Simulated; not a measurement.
Input and command of a plane-wave DFT calculation:

```yaml
crystal:
  lattice:
    - [3.4130170292, 0.0, 0.0]
    - [-1.7065085146, 2.9557594509, 0.0]
    - [0.0, 0.0, 11.1399869661]
  atoms:
    - { symbol: In, position: [-0.0114256167, 0.041209071, 0.7574208614] }
    - { symbol: In, position: [0.3219077166, 0.7078757376, 0.0167304466] }
    - { symbol: In, position: [0.3219077166, 0.7078757376, 0.4978710176] }
    - { symbol: Ga, position: [0.00685537, -0.0247254426, 0.2419340549] }
    - { symbol: "N", position: [0.00685537, -0.0247254426, 0.0704332245] }
    - { symbol: "N", position: [0.00685537, -0.0247254426, 0.5529685513] }
    - { symbol: "N", position: [0.3401887034, 0.6419412241, 0.2911656121] }
    - { symbol: "N", position: [0.3401887034, 0.6419412241, 0.8122742313] }
basis:
  ecutwfc: 420
kpoints:
  mp_grid: { grid: [12, 12, 4] }
hamiltonian:
  xc: lda
scf:
  occupations: { method: gaussian, width: 0.03 }
output:
  forces: true
  stress: true
  eigenvalues: true
relax:
  adjacent_minimum: "off"
  f_tol: 0.01
  max_steps: 80
  cell: { stress_tol: 0.1 }
```

```bash
dft run input.yaml --threads 2 --pin off --max-ram 5120MiB --backend cpu --events-out ev --progress --plain --runs-dir out
```

Processor: Intel(R) Xeon(R) Platinum 8259CL CPU @ 2.50GHz (Skylake/Cascade Lake), 2 threads, on a host shared with other jobs.

Problem. Estimate time, memory and problem size.

Solution. About 7.8 min on 2 threads of Intel(R) Xeon(R) Platinum 8259CL CPU @ 2.50GHz (Skylake/Cascade Lake), with other jobs on the host, peak memory 1.3 GiB. It solves 44 bands at 292 k points (the mesh reduced by symmetry) with about 2173 plane waves (on the last cell), in 47 SCF iterations over 7 ionic steps.
